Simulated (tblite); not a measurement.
# How the settings of tblite move a run on Si

Simulated with tblite 0.8.0. This is a test of settings. The cell began as a database structure and was relaxed with r2SCAN in plane waves (unnamed code). All runs are without spin polarisation.

Space group P6_3/mmc (No. 194), hexagonal; conventional cell a = 3.832 Å, c = 6.341 Å, 20.16 Å³ an atom. Si has 4 Si at 2.35–2.37 Å.

The base run uses GFN1-xTB on a cluster of 72 atoms.

```python
import json
from ase import Atoms
from ase.build import make_supercell
from ase.units import Bohr, GPa, Hartree
from tblite.interface import Calculator

atoms = Atoms(['Si', 'Si', 'Si', 'Si'],
              cell=[[3.83211679, 0.0, 0.0], [-1.9160584, 3.31871049, 0.0], [0.0, 0.0, 6.34123869]],
              scaled_positions=[[0.333333333, 0.666666667, 0.063061245], [0.666666667, 0.333333333, 0.563061245], [0.333333333, 0.666666667, 0.436938755], [0.666666667, 0.333333333, 0.936938755]],
              pbc=True)
cluster = make_supercell(atoms, [[3, 0, 0], [0, 3, 0], [0, 0, 2]])
calc = Calculator('GFN1-xTB', cluster.numbers, cluster.positions / Bohr, lattice=cluster.cell[:] / Bohr, periodic=cluster.pbc)
calc.set('temperature', 0.02 / Hartree)
calc.set('max-iter', 150)
res = calc.singlepoint()
levels = res.get('orbital-energies') * Hartree
nv = round(res.get('orbital-occupations').sum() / 2)
cells = len(cluster) // len(atoms)
out = {'energy_per_cell': res.get('energy') * Hartree / cells, 'homo': levels[nv - 1], 'lumo': levels[nv],
       'stress': (-res.get('virial') * Hartree / cluster.get_volume() / GPa).tolist(), 'charges': res.get('charges')[:len(atoms)].tolist(), 'electrons': 2 * nv / cells}
json.dump(out, open('results.json', 'w'))
for key, value in out.items():
    print(key, value)
```

Command: `python run.py`. It took 4.8 s on 1 thread of Arm Neoverse V1 (shared host), peak memory 0.15 GiB.

It converged with a gap of 0.19 eV and a pressure of 10.97 GPa (positive in compression). xTB was fitted to molecules, so gaps, charges and pressures of solids can be far off.

Each further run moved one setting: accuracy (scale of the thresholds); temperature (electronic temperature in eV); max-iter (limit on cycles); cluster (size of the cluster in conventional cells). Changes are from the base run, which isn't itself converged in every setting; energies of another Hamiltonian, functional, basis or charge aren't compared, and those at a high electronic temperature are mostly its entropy term.

```csv
setting,how it ended,gap change (eV),energy change (meV/atom),pressure change (GPa),time (s)
accuracy = 0.01,converged,0.00,0.0,0.00,5.7
accuracy = 10.0,converged,0.00,0.0,0.00,4.3
temperature = 0.1,converged,0.02,-4.1,-0.34,4.8
max-iter = 2 (poor on purpose),not converged,–,–,–,3.9
cluster = 1x1x1 (poor on purpose),converged,0.37,3954.6,16.50,1.2
```

accuracy = 0.01 changes nothing that matters here. accuracy = 10.0 changes nothing that matters here. With max-iter = 2 the cycle ended unconverged.

The end of the log, shortened, for max-iter = 2:

```
------------------------------------------------------------
  cycle        total energy    energy error   density error
------------------------------------------------------------
      1     -131.0270256011  -1.3173261E+02   4.7962677E-01
      2     -131.4207983766  -3.9377278E-01   3.4751715E-01
------------------------------------------------------------
 total:                                   2.816 sec
tblite.exceptions.TBLiteRuntimeError: SCF not converged in 2 cycles
```
